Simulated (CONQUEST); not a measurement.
BaSi3Pt under changes of volume

One of the cells (19.892 Å³/atom); the others are scaled copies at fixed shape and fractional positions:

```
CELL_PARAMETERS angstrom
4.43557 0.00000 0.00000
0.00000 4.43557 0.00000
0.00000 0.00000 10.11083
ATOMIC_POSITIONS crystal
Pt 0.00000 0.00000 0.25076
Pt 0.50000 0.50000 0.75076
Ba 0.00000 0.00000 0.60144
Ba 0.50000 0.50000 0.10144
Si 0.00000 0.50000 0.35631
Si 0.50000 0.00000 0.85631
Si 0.00000 0.50000 0.85631
Si 0.50000 0.00000 0.35631
Si 0.00000 0.00000 0.99399
Si 0.50000 0.50000 0.49399
```

The cell is a database's computed one.

```yaml
Program: CONQUEST 1.3
Functional: PBE
Potentials_or_basis: PseudoDojo NC PBE, DZP, grid of 48 × 48 × 96 points
k_mesh: 6 × 6 × 3
Occupations: fermi-dirac, width 0.05 eV
Spin: no spin polarisation
```

| volume (Å³/atom) | energy over the lowest point (meV/atom) | pressure (GPa) | largest force (eV/Å) |
| --- | --- | --- | --- |
| 18.699 | 50.32 | 10.1 | 0.797 |
| 19.097 | 28.50 | 7.4 | 0.627 |
| 19.495 | 13.36 | 4.9 | 0.477 |
| 19.892 | ? | ? | ? |
| 20.290 | 0.00 | 0.6 | 0.201 |
| 20.688 | 0.77 | -1.1 | 0.148 |
| 21.086 | 5.57 | -2.7 | 0.135 |

Task: What does the run at 19.892 Å³/atom give?

Result: Energy over the lowest point 4.07 meV/atom; pressure 2.7 GPa; largest force 0.337 eV/Å.

Worked out: A Birch-Murnaghan fit of order 3 (a polynomial in V^(-2/3)) to the other rows has its minimum at 20.43 Å³/atom with B0 = V·E''(V) = 93 GPa and B' = 4.9 at fixed shape and positions, which overstates the stiffness. It gives 4.07 meV/atom at 19.892 Å³/atom, against the run's 4.07, and -dE/dV = 2.6 GPa, against 2.7.

Energies are extrapolated to zero smearing.

Caveats: the basis of atomic orbitals isn't converged, which shifts pressures, moduli and gaps.

Time and hardware: 7 timed runs behind this (PBE equation of state) needed 5.4 to 6.3 min of wall time each (median 5.9 min), on one thread of AMD EPYC 7R43 (Zen 3). Launch command: `OMP_NUM_THREADS=1 Conquest`. The hosts were shared with other jobs.
